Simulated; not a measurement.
# PtGe$_{2}$ under pressure: fit and missing row

PtGe$_{2}$, Pnnm, a = 5.825 Å, b = 6.273 Å, c = 2.998 Å. The structure is a COD entry; whether it is the stable form wasn't checked. The program: PBE, PAW, 420 eV, Γ-centred 6×6×12 mesh on 6 atoms, Gaussian smearing 0.10 eV; no spin polarisation. Cell and atoms are relaxed at each pressure, and no other structure is tried, so the rows at high pressure may lie past a change of phase.

```tsv
V (Å³/atom)	P (GPa)
?	89.99
14.346	50.00
15.663	25.00
16.700	12.01
17.630	4.00
18.084	1.00
18.258	0.00
18.459	-1.00
```

Q: Take V0 = 18.258 Å³/atom, fit the third-order Birch–Murnaghan form to the other rows, and predict the missing volume.

A: With the Eulerian strain f = ½[(V0/V)^(2/3) − 1] and y = P/[3f(1 + 2f)^(5/2)], the form is the line y = B0 + 1.5 B0 (B0′ − 4) f. Rows (f, y): 0.08720, 127.9; 0.05380, 120.0; 0.03063, 112.6; 0.01180, 106.6; 0.00320, 102.5; -0.00364, 93.3. Means f = 0.03050, y = 110.48; Σ(Δf)² = 0.006018, ΣΔfΔy = 2.087; the slope is their ratio. y = 99.91 + 346.7 f GPa, so B0 = 99.9 GPa and B0′ = 4 + 2 × (346.7)/(3 × 99.91) = 6.31. P = 89.99 GPa is met at f = 0.12212 (y = 142.25), so V = V0 (1 + 2f)^(−3/2) = 13.155 Å³/atom. The run gave 13.020 Å³/atom, so the fit is 0.135 Å³/atom too high, 2.5 % of the span of the series, against an rms of 0.020 Å³/atom on the fitted rows. The row lies outside the fitted range. A fourth-order term fitted to the same rows gives P = 84.57 GPa at this row's volume (the line 95.78, the run 89.99), no gain. With a term in f² added B0′ becomes 7.88, so this figure hangs on the form.

The mesh isn't the same in all rows (6×6×12, 8×6×14). Spin–orbit coupling is left out, which can shift energies with elements as heavy as these.

Time and hardware: 8 of the runs behind this (inputs of 6 atoms) needed 78 s to 1.8 min of wall time each (median 91 s), on one thread of AMD EPYC 9R45 (Zen 5) or Intel Xeon 6975P-C (Granite Rapids). For example: PBE cell relaxation, 78 s. Launch command: `dft run input.yaml --threads 1 --pin off --max-ram 2560MiB --backend cpu --events-out ev --progress --plain --runs-dir out`. The hosts were shared with other jobs. The program was a development build.
